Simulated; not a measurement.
NiS (Millerite):

```
CELL_PARAMETERS angstrom
4.80950 2.77677 1.04997
-4.80950 2.77677 1.04997
0.00000 -5.55353 1.04997
ATOMIC_POSITIONS crystal
Ni 0.26362 0.00019 0.00019
Ni 0.00019 0.00019 0.26362
Ni 0.00019 0.26362 0.00019
S 0.39160 0.72880 0.72880
S 0.72880 0.72880 0.39160
S 0.72880 0.39160 0.72880
```

Base run:

```yaml
Program: an electronic-structure code
Functional: PBEsol
Potentials_or_basis: all-electron LAPW, scalar-relativistic
Cutoff: 280 eV
Density_cutoff: 1119 eV
Basis_error_allowed: 0.002 eV/atom
k_mesh: 9 × 9 × 9
Occupations: fermi-dirac, width 0.05 eV
Spin: collinear spin, ferromagnetic start
Starting_moments: "[1.0, 1.0, 1.0, 0.0, 0.0, 0.0] μB"
```

Its results: pressure -7.9 GPa; net moment 0.00 μB per cell; largest force 0.181 eV/Å.

Task: After a change of settings the same cell gave: pressure -11.9 GPa; net moment 0.00 μB per cell; largest force 0.265 eV/Å. Which change was it?
A. basis error allowed from 0.002 eV/atom to 0.001 eV/atom
B. functional from PBEsol to LDA
C. functional from PBEsol to r2SCAN

Result: B.

LDA binds more tightly than PBEsol, so the same cell stands under less pressure.

Not every run made on this cell is shown here.

Timing: 4 timed runs behind this (inputs of 6 atoms) took 2.4 to 10 min of wall time each, on 4 threads of AMD EPYC (Zen 3) or Intel Xeon Platinum 8259CL (Skylake/Cascade Lake). Of these: PBEsol single point, 2.4 min; r2SCAN band structure, 10 min. Each time covers all that its run computed. The hosts were shared, so the times are rough. The program was a development build.
